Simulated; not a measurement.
HgF on a mismatched substrate

All numbers below come from DFT r2SCAN, scalar-relativistic, plane waves, PAW. Settings: 500 eV cutoff, 8×8×4 k-mesh, Gaussian smearing of 0.02 eV, no spin polarisation.

Starting point, cell and atoms relaxed:

```
Hg F
1.0
     3.67099    0.00000    0.00000
     0.00000    3.67099    0.00000
     0.00000    0.00000   10.97098
Hg F
4 4
Direct
  0.00000 0.00000 0.11552
  0.50000 0.50000 0.38448
  0.50000 0.50000 0.61552
  0.00000 0.00000 0.88448
  0.00000 0.00000 0.31099
  0.50000 0.50000 0.18901
  0.50000 0.50000 0.81099
  0.00000 0.00000 0.68901
```

The a-b plane is strained alike in both directions, as on a substrate, while c and the atoms relax within the symmetry that the strain leaves. Stress is positive in compression; energies are free energies at the smearing used, per atom.

Spin–orbit coupling is left out, which can shift energies with elements as heavy as these.

```csv
strain (%),c (Å),σ in plane (GPa),ΔE (meV/atom)
-3.0,11.1366,1.78,5.76
-1.5,11.0523,0.82,1.36
+0.0,10.9710,0.00,0.00
+1.5,10.8945,-0.70,1.26
```

Problem. Get the biaxial modulus twice, from the stresses and from the energies of the innermost pair.

Solution. From stress: M = −Δσ/Δε = (0.82 − (-0.70)) / 0.030 = 51 GPa. Two in-plane directions each store σε/2, so the energy density is Mε²: M = (mean ΔE)/(V ε²) = 1.31 meV / (18.481 Å³ × 0.015²) × 0.16022 GPa Å³/meV = 50 GPa. The two agree.

Problem. How does c respond, and up to what thickness can a film with 1 % or 2 % misfit stay coherent on a thick substrate?

Solution. c answers with ε_c = −0.48 ε. In an isotropic solid that ratio is 2ν/(1 − ν), so ν = r/(2 + r) = 0.19. A film of thickness h stores Mε²h per area, 5.1 mJ/m² per nm at 1 %. The Matthews–Blakeslee balance for pure edge misfit dislocations, h = b/(8πf(1 + ν)) × (ln(h/b) + 1), with b taken as the in-plane vector a = 3.67 Å, solved by iteration, gives 4.2 nm at f = 1 % and 1.5 nm at 2 %. This is an isotropic estimate in which the moduli cancel; the real Burgers vector, glide system, anisotropy and slow kinetics can shift it by a factor of a few, mostly upward.

Timing: 8 of the runs behind this (inputs of 8 atoms) needed 37 s to 6.2 min of wall time each (median 2.1 min), on one thread of AMD EPYC 7R32 (Zen 2) or Arm Neoverse V2. For example: r2SCAN single point, 37 s; r2SCAN cell relaxation (3 runs), 4 to 6.2 min each. Launch command: `dft run input.yaml --threads 1 --pin off --max-ram 2560MiB --backend cpu --events-out ev --progress --plain --runs-dir out`. Each time covers all that its run computed. The hosts were shared, and the program was a development build.
